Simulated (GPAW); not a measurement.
# SnTe (Fm-3m) in GPAW: further runs

One crystal, SnTe, is run at these levels: PBEsol, RPBE, revPBE, BLYP, PBE; tasks: relaxation of cell and atoms, single point.

All numbers are computed with GPAW 26.7.0; they aren't measurements. Logs are shortened: lines on timing, memory, paths and dates and some standing lists are left out, and cuts for length are marked. The log counts tension as positive stress, the text compression.

**1. The crystal as given**

It takes space group Fm-3m (No. 225, cubic). The conventional cell has a = 6.302 Å, b = 6.302 Å, c = 6.302 Å, α = 90.00°, β = 90.00°, γ = 90.00°. Te (site symmetry m-3m) has 6 Sn at 3.15 Å as nearest neighbours. Sn (site symmetry m-3m) has 6 Te at 3.15 Å as nearest neighbours.

**2. Relaxation of cell and atoms, PBEsol, target pressure 1 GPa, at which the enthalpy is minimised**

run.py

```python
from ase import Atoms
from ase.filters import FrechetCellFilter
from ase.io import write
from ase.optimize import BFGS
from ase.units import GPa
from gpaw import GPAW, PW, setup_paths

setup_paths.insert(0, '.')

atoms = Atoms(['Te', 'Sn'],
              cell=[[0.0, 3.15085, 3.15085],
                    [3.15085, 0.0, 3.15085],
                    [3.15085, 3.15085, 0.0]],
              scaled_positions=[[0.5, 0.5, 0.5],
                                [0.0, 0.0, 0.0]],
              pbc=True)

calc = GPAW(mode=PW(600),
            xc='PBEsol',
            kpts={'size': (7, 7, 7), 'gamma': True},
            occupations={'name': 'fermi-dirac', 'width': 0.05},
            nbands=19,
            convergence={'density': 1e-05, 'forces': 0.0001},
            maxiter=150,
            txt='gpaw.txt')
atoms.calc = calc
opt = BFGS(FrechetCellFilter(atoms, scalar_pressure=1 * GPa), trajectory='relax.traj', logfile='-')
done = opt.run(fmax=0.02, steps=40)
calc.write('gs.gpw')
write('result.traj', atoms)
print('Converged:', done)
print('Cell:', atoms.cell.cellpar().round(4))
print('Volume:', round(atoms.get_volume(), 4))
print(atoms.get_scaled_positions().round(5))
```

Potentials or basis: PAW data sets generated in the run's folder for this functional, pw.

Command:

```sh
gpaw-setup -f PBEsol Sn Te
OMP_NUM_THREADS=1 python run.py
```

gpaw.txt:

```text
__  _  _
 | _ |_)|_||  |
 |__||  | ||/\| - 26.7.0

Input parameters:
  mode=PW(ecut=600.0),
  convergence={'density': 1e-05, 'forces': 0.0001},
  kpts=MonkhorstPack(size=(7, 7, 7), gamma=True),
  maxiter=150,
  nbands=19,
  occupations=Occupations(name='fermi-dirac', width=0.05),
  xc=XC(name='PBEsol')

Diagonalizing LCAO Hamiltonian
Converting LCAO to pw mode

                 Te

       Sn

Atoms  # Å, Bohr magnetons
|   | symbol |        x |        y |        z |    initial magnetic moments |
|---|--------|----------|----------|----------|-----------------------------|
| 0 |     Te | 3.150850 | 3.150850 | 3.150850 | ( 0.0000,  0.0000,  0.0000) |
| 1 |     Sn | 0.000000 | 0.000000 | 0.000000 | ( 0.0000,  0.0000,  0.0000) |

Unit cell  # Å
| periodic |        x |        y |        z |  lengths |    angles |
|----------|----------|----------|----------|----------|-----------|
|      yes | 0.000000 | 3.150850 | 3.150850 | 4.455975 | 60.000000 |
|      yes | 3.150850 | 0.000000 | 3.150850 | 4.455975 | 60.000000 |
|      yes | 3.150850 | 3.150850 | 0.000000 | 4.455975 | 60.000000 |

Number of symmetries: 48
Symmetry operations  # r_c * U_cc + t_c -> r_c
|    | kind |            matrix            |
|----|------|------------------------------|
|  0 |  σ   |  1, 0, 0,  1, 0,-1,  1,-1, 0 |
|  1 |  C2  |  1, 0, 0,  1,-1, 0,  1, 0,-1 |
|  2 |  E   |  1, 0, 0,  0, 1, 0,  0, 0, 1 |
|  3 |  σ   |  1, 0, 0,  0, 0, 1,  0, 1, 0 |
|  4 |  C4  |  1, 0,-1,  1, 0, 0,  1,-1, 0 |
|  5 |  S6  |  1, 0,-1,  1,-1, 0,  1, 0, 0 |
|  6 |  σ   |  1, 0,-1,  0, 1,-1,  0, 0,-1 |
|  7 |  C3  |  1, 0,-1,  0, 0,-1,  0, 1,-1 |
|  8 |  S6  |  1,-1, 0,  1, 0, 0,  1, 0,-1 |
|  9 |  C4  |  1,-1, 0,  1, 0,-1,  1, 0, 0 |
| 10 |  C3  |  1,-1, 0,  0,-1, 1,  0,-1, 0 |
| 11 |  σ   |  1,-1, 0,  0,-1, 0,  0,-1, 1 |
| 12 |  σ   |  0, 1, 0,  1, 0, 0,  0, 0, 1 |
| 13 |  C4  |  0, 1, 0,  0, 1,-1, -1, 1, 0 |
| 14 |  C3  |  0, 1, 0,  0, 0, 1,  1, 0, 0 |
| 15 |  S6  |  0, 1, 0, -1, 1, 0,  0, 1,-1 |
| 16 |  C2  |  0, 1,-1,  1, 0,-1,  0, 0,-1 |
| 17 |  σ   |  0, 1,-1,  0, 1, 0, -1, 1, 0 |
| 18 |  S4  |  0, 1,-1,  0, 0,-1,  1, 0,-1 |
| 19 |  C4  |  0, 1,-1, -1, 1, 0,  0, 1, 0 |
| 20 |  C3  |  0, 0, 1,  1, 0, 0,  0, 1, 0 |
| 21 |  σ   |  0, 0, 1,  0, 1, 0,  1, 0, 0 |
| 22 |  S6  |  0, 0, 1,  0,-1, 1, -1, 0, 1 |
| 23 |  C4  |  0, 0, 1, -1, 0, 1,  0,-1, 1 |
| 24 |  S4  |  0, 0,-1,  1, 0,-1,  0, 1,-1 |
| 25 |  C3  |  0, 0,-1,  0, 1,-1,  1, 0,-1 |
| 26 |  C2  |  0, 0,-1,  0,-1, 0, -1, 0, 0 |
| 27 |  S6  |  0, 0,-1, -1, 0, 0,  0,-1, 0 |
| 28 |  S4  |  0,-1, 1,  1,-1, 0,  0,-1, 0 |
| 29 |  C4  |  0,-1, 1,  0, 0, 1, -1, 0, 1 |
| 30 |  C2  |  0,-1, 1,  0,-1, 0,  1,-1, 0 |
| 31 |  σ   |  0,-1, 1, -1, 0, 1,  0, 0, 1 |
| 32 |  C3  |  0,-1, 0,  1,-1, 0,  0,-1, 1 |
| 33 |  S6  |  0,-1, 0,  0, 0,-1, -1, 0, 0 |
[... 179 lines left out ...]
Fermi level: 6.343
Eigenvalues  # (at kpt = [0.000, 0.000, 0.000])
| band index |      eig [eV] | occ [0-2] |
|------------|---------------|-----------|
|          0 |       -15.484 |     2.000 |
|        ... |               |           |
|          2 |       -15.475 |     2.000 |
|          3 |       -15.475 |     2.000 |
|          4 |       -15.475 |     2.000 |
|          5 |        -6.506 |     2.000 |
|          6 |         1.607 |     2.000 |
|          7 |         4.161 |     2.000 |
[... 9 lines left out ...]
|         17 |        13.227 |     0.000 |
|         18 |        13.227 |     0.000 |

Gap: 0.664 eV
Transition (v -> c):
  (s=0, k=19, n=9, [0.43, 0.43, 0.43]) -> (s=0, k=19, n=10, [0.43, 0.43, 0.43])
No difference between direct/indirect transitions

Stress tensor  # eV/Ang^3
|        x |         y |         z |
|----------|-----------|-----------|
| 0.004070 |  0.000000 |  0.000000 |
| 0.000000 |  0.004070 | -0.000000 |
| 0.000000 | -0.000000 |  0.004070 |

Forces  # eV/Ang
|       x |        y |        z |
|---------|----------|----------|
| 0.00000 | -0.00000 | -0.00000 |  # Te   0
| 0.00000 |  0.00000 |  0.00000 |  # Sn   1

Interpolating wave functions to new cell

                 Te

       Sn

Atoms  # Å, Bohr magnetons
|   | symbol |        x |        y |        z |    initial magnetic moments |
|---|--------|----------|----------|----------|-----------------------------|
| 0 |     Te | 3.143599 | 3.143599 | 3.143599 | ( 0.0000,  0.0000,  0.0000) |
| 1 |     Sn | 0.000000 | 0.000000 | 0.000000 | ( 0.0000,  0.0000,  0.0000) |

Unit cell  # Å
| periodic |        x |        y |        z |  lengths |    angles |
|----------|----------|----------|----------|----------|-----------|
|      yes | 0.000000 | 3.143599 | 3.143599 | 4.445720 | 60.000000 |
|      yes | 3.143599 | 0.000000 | 3.143599 | 4.445720 | 60.000000 |
|      yes | 3.143599 | 3.143599 | 0.000000 | 4.445720 | 60.000000 |

Number of symmetries: 48
Symmetry operations  # r_c * U_cc + t_c -> r_c
|    | kind |            matrix            |
|----|------|------------------------------|
|  0 |  σ   |  1, 0, 0,  1, 0,-1,  1,-1, 0 |
|  1 |  C2  |  1, 0, 0,  1,-1, 0,  1, 0,-1 |
|  2 |  E   |  1, 0, 0,  0, 1, 0,  0, 0, 1 |
|  3 |  σ   |  1, 0, 0,  0, 0, 1,  0, 1, 0 |
|  4 |  C4  |  1, 0,-1,  1, 0, 0,  1,-1, 0 |
|  5 |  S6  |  1, 0,-1,  1,-1, 0,  1, 0, 0 |
|  6 |  σ   |  1, 0,-1,  0, 1,-1,  0, 0,-1 |
|  7 |  C3  |  1, 0,-1,  0, 0,-1,  0, 1,-1 |
|  8 |  S6  |  1,-1, 0,  1, 0, 0,  1, 0,-1 |
|  9 |  C4  |  1,-1, 0,  1, 0,-1,  1, 0, 0 |
| 10 |  C3  |  1,-1, 0,  0,-1, 1,  0,-1, 0 |
| 11 |  σ   |  1,-1, 0,  0,-1, 0,  0,-1, 1 |
| 12 |  σ   |  0, 1, 0,  1, 0, 0,  0, 0, 1 |
| 13 |  C4  |  0, 1, 0,  0, 1,-1, -1, 1, 0 |
| 14 |  C3  |  0, 1, 0,  0, 0, 1,  1, 0, 0 |
| 15 |  S6  |  0, 1, 0, -1, 1, 0,  0, 1,-1 |
| 16 |  C2  |  0, 1,-1,  1, 0,-1,  0, 0,-1 |
| 17 |  σ   |  0, 1,-1,  0, 1, 0, -1, 1, 0 |
| 18 |  S4  |  0, 1,-1,  0, 0,-1,  1, 0,-1 |
| 19 |  C4  |  0, 1,-1, -1, 1, 0,  0, 1, 0 |
| 20 |  C3  |  0, 0, 1,  1, 0, 0,  0, 1, 0 |
| 21 |  σ   |  0, 0, 1,  0, 1, 0,  1, 0, 0 |
| 22 |  S6  |  0, 0, 1,  0,-1, 1, -1, 0, 1 |
| 23 |  C4  |  0, 0, 1, -1, 0, 1,  0,-1, 1 |
| 24 |  S4  |  0, 0,-1,  1, 0,-1,  0, 1,-1 |
| 25 |  C3  |  0, 0,-1,  0, 1,-1,  1, 0,-1 |
| 26 |  C2  |  0, 0,-1,  0,-1, 0, -1, 0, 0 |
| 27 |  S6  |  0, 0,-1, -1, 0, 0,  0,-1, 0 |
| 28 |  S4  |  0,-1, 1,  1,-1, 0,  0,-1, 0 |
| 29 |  C4  |  0,-1, 1,  0, 0, 1, -1, 0, 1 |
| 30 |  C2  |  0,-1, 1,  0,-1, 0,  1,-1, 0 |
| 31 |  σ   |  0,-1, 1, -1, 0, 1,  0, 0, 1 |
| 32 |  C3  |  0,-1, 0,  1,-1, 0,  0,-1, 1 |
| 33 |  S6  |  0,-1, 0,  0, 0,-1, -1, 0, 0 |
[... 178 lines left out ...]
Fermi level: 6.430
Eigenvalues  # (at kpt = [0.000, 0.000, 0.000])
| band index |      eig [eV] | occ [0-2] |
|------------|---------------|-----------|
|          0 |       -15.404 |     2.000 |
|        ... |               |           |
|          2 |       -15.394 |     2.000 |
|          3 |       -15.394 |     2.000 |
|          4 |       -15.394 |     2.000 |
|          5 |        -6.474 |     2.000 |
|          6 |         1.718 |     2.000 |
|          7 |         4.225 |     2.000 |
[... 9 lines left out ...]
|         17 |        13.316 |     0.000 |
|         18 |        13.316 |     0.000 |

Gap: 0.668 eV
Transition (v -> c):
  (s=0, k=19, n=9, [0.43, 0.43, 0.43]) -> (s=0, k=19, n=10, [0.43, 0.43, 0.43])
No difference between direct/indirect transitions

Stress tensor  # eV/Ang^3
|         x |         y |         z |
|-----------|-----------|-----------|
|  0.002133 | -0.000000 | -0.000000 |
| -0.000000 |  0.002133 |  0.000000 |
| -0.000000 |  0.000000 |  0.002133 |

Forces  # eV/Ang
|        x |       y |        z |
|----------|---------|----------|
| -0.00000 | 0.00000 | -0.00000 |  # Te   0
|  0.00000 | 0.00000 |  0.00000 |  # Sn   1

Interpolating wave functions to new cell

                Te

       Sn

Atoms  # Å, Bohr magnetons
|   | symbol |        x |         y |         z |    initial magnetic moments |
|---|--------|----------|-----------|-----------|-----------------------------|
| 0 |     Te | 3.113549 |  3.113549 |  3.113549 | ( 0.0000,  0.0000,  0.0000) |
| 1 |     Sn | 0.000000 | -0.000000 | -0.000000 | ( 0.0000,  0.0000,  0.0000) |

Unit cell  # Å
| periodic |        x |         y |         z |  lengths |    angles |
|----------|----------|-----------|-----------|----------|-----------|
|      yes | 0.000000 |  3.113549 |  3.113549 | 4.403223 | 60.000000 |
|      yes | 3.113549 | -0.000000 |  3.113549 | 4.403223 | 60.000000 |
|      yes | 3.113549 |  3.113549 | -0.000000 | 4.403223 | 60.000000 |

Number of symmetries: 48
Symmetry operations  # r_c * U_cc + t_c -> r_c
|    | kind |            matrix            |
|----|------|------------------------------|
|  0 |  σ   |  1, 0, 0,  1, 0,-1,  1,-1, 0 |
|  1 |  C2  |  1, 0, 0,  1,-1, 0,  1, 0,-1 |
|  2 |  E   |  1, 0, 0,  0, 1, 0,  0, 0, 1 |
|  3 |  σ   |  1, 0, 0,  0, 0, 1,  0, 1, 0 |
|  4 |  C4  |  1, 0,-1,  1, 0, 0,  1,-1, 0 |
|  5 |  S6  |  1, 0,-1,  1,-1, 0,  1, 0, 0 |
|  6 |  σ   |  1, 0,-1,  0, 1,-1,  0, 0,-1 |
|  7 |  C3  |  1, 0,-1,  0, 0,-1,  0, 1,-1 |
|  8 |  S6  |  1,-1, 0,  1, 0, 0,  1, 0,-1 |
|  9 |  C4  |  1,-1, 0,  1, 0,-1,  1, 0, 0 |
| 10 |  C3  |  1,-1, 0,  0,-1, 1,  0,-1, 0 |
| 11 |  σ   |  1,-1, 0,  0,-1, 0,  0,-1, 1 |
| 12 |  σ   |  0, 1, 0,  1, 0, 0,  0, 0, 1 |
| 13 |  C4  |  0, 1, 0,  0, 1,-1, -1, 1, 0 |
| 14 |  C3  |  0, 1, 0,  0, 0, 1,  1, 0, 0 |
| 15 |  S6  |  0, 1, 0, -1, 1, 0,  0, 1,-1 |
| 16 |  C2  |  0, 1,-1,  1, 0,-1,  0, 0,-1 |
| 17 |  σ   |  0, 1,-1,  0, 1, 0, -1, 1, 0 |
| 18 |  S4  |  0, 1,-1,  0, 0,-1,  1, 0,-1 |
| 19 |  C4  |  0, 1,-1, -1, 1, 0,  0, 1, 0 |
| 20 |  C3  |  0, 0, 1,  1, 0, 0,  0, 1, 0 |
| 21 |  σ   |  0, 0, 1,  0, 1, 0,  1, 0, 0 |
| 22 |  S6  |  0, 0, 1,  0,-1, 1, -1, 0, 1 |
| 23 |  C4  |  0, 0, 1, -1, 0, 1,  0,-1, 1 |
| 24 |  S4  |  0, 0,-1,  1, 0,-1,  0, 1,-1 |
| 25 |  C3  |  0, 0,-1,  0, 1,-1,  1, 0,-1 |
| 26 |  C2  |  0, 0,-1,  0,-1, 0, -1, 0, 0 |
| 27 |  S6  |  0, 0,-1, -1, 0, 0,  0,-1, 0 |
| 28 |  S4  |  0,-1, 1,  1,-1, 0,  0,-1, 0 |
| 29 |  C4  |  0,-1, 1,  0, 0, 1, -1, 0, 1 |
| 30 |  C2  |  0,-1, 1,  0,-1, 0,  1,-1, 0 |
| 31 |  σ   |  0,-1, 1, -1, 0, 1,  0, 0, 1 |
| 32 |  C3  |  0,-1, 0,  1,-1, 0,  0,-1, 1 |
| 33 |  S6  |  0,-1, 0,  0, 0,-1, -1, 0, 0 |
[... 179 lines left out ...]
Fermi level: 6.788
Eigenvalues  # (at kpt = [0.000, 0.000, 0.000])
| band index |      eig [eV] | occ [0-2] |
|------------|---------------|-----------|
|          0 |       -15.067 |     2.000 |
|        ... |               |           |
|          2 |       -15.056 |     2.000 |
|          3 |       -15.056 |     2.000 |
|          4 |       -15.056 |     2.000 |
|          5 |        -6.341 |     2.000 |
|          6 |         2.189 |     2.000 |
|          7 |         4.498 |     2.000 |
[... 9 lines left out ...]
|         17 |        13.691 |     0.000 |
|         18 |        13.691 |     0.000 |

Gap: 0.670 eV
Transition (v -> c):
  (s=0, k=19, n=9, [0.43, 0.43, 0.43]) -> (s=0, k=19, n=10, [0.43, 0.43, 0.43])
No difference between direct/indirect transitions

Stress tensor  # eV/Ang^3
|         x |         y |         z |
|-----------|-----------|-----------|
| -0.006639 | -0.000000 |  0.000000 |
| -0.000000 | -0.006639 |  0.000000 |
|  0.000000 |  0.000000 | -0.006639 |

Forces  # eV/Ang
|        x |       y |       z |
|----------|---------|---------|
| -0.00000 | 0.00000 | 0.00000 |  # Te   0
| -0.00000 | 0.00000 | 0.00000 |  # Sn   1

# Writing to gs.gpw (mode='')
```

It took 51 s on 1 thread of Arm Neoverse V1, shared host; peak memory 0.22 GiB.

Results:

| Property | Result |
| --- | --- |
| Free energy | -8.6065 eV |
| Relaxed volume | 30.18 Å³/atom |
| Relaxed cell | a = 4.403 Å, b = 4.403 Å, c = 4.403 Å, α = 60.00°, β = 60.00°, γ = 60.00° |
| Space group after relaxing (to 0.05 Å) | Fm-3m (No. 225) |
| Energy change on relaxing (the enthalpy is what falls) | +1.3 meV/atom |
| Ionic steps | 3 |
| Pressure after relaxing | 1.1 GPa |

Step by step:
```
step  energy change (eV)  largest force (eV/Å)  pressure (GPa)  volume (Å³)
   1              0.0000                0.0000           -0.65        62.56
   2             -0.0013                0.0000           -0.34        62.13
   3              0.0026                0.0000            1.06        60.37
```

Final structure:
```cif
data_structure
_symmetry_space_group_name_H-M 'P 1'
_symmetry_Int_Tables_number 1
_cell_length_a 4.4032
_cell_length_b 4.4032
_cell_length_c 4.4032
_cell_angle_alpha 60.000
_cell_angle_beta 60.000
_cell_angle_gamma 60.000
_cell_volume 60.37
loop_
_atom_site_label
_atom_site_type_symbol
_atom_site_fract_x
_atom_site_fract_y
_atom_site_fract_z
_atom_site_occupancy
Te1 Te 0.50000 0.50000 0.50000 1
Sn1 Sn 0.00000 0.00000 0.00000 1
```

Levels at points of the mesh, in eV from the Fermi level:
```
           k point  band 6  band 7  band 8  band 9  band 10  band 11  band 12  band 13  band 14  band 15
(0.00, 0.00, 0.00)  -13.13   -4.60   -2.29   -2.29    -2.29     3.35     3.35     3.35     4.63     4.63
```

Caveat: this odd mesh misses L, where the gap lies, so gap, dielectric constants and Born charges aren't listed; the real-space grid changes only in steps as the cell moves. The run has no spin-orbit coupling, so splittings on Te are missing.

(Part 1 of 3 ends here.)
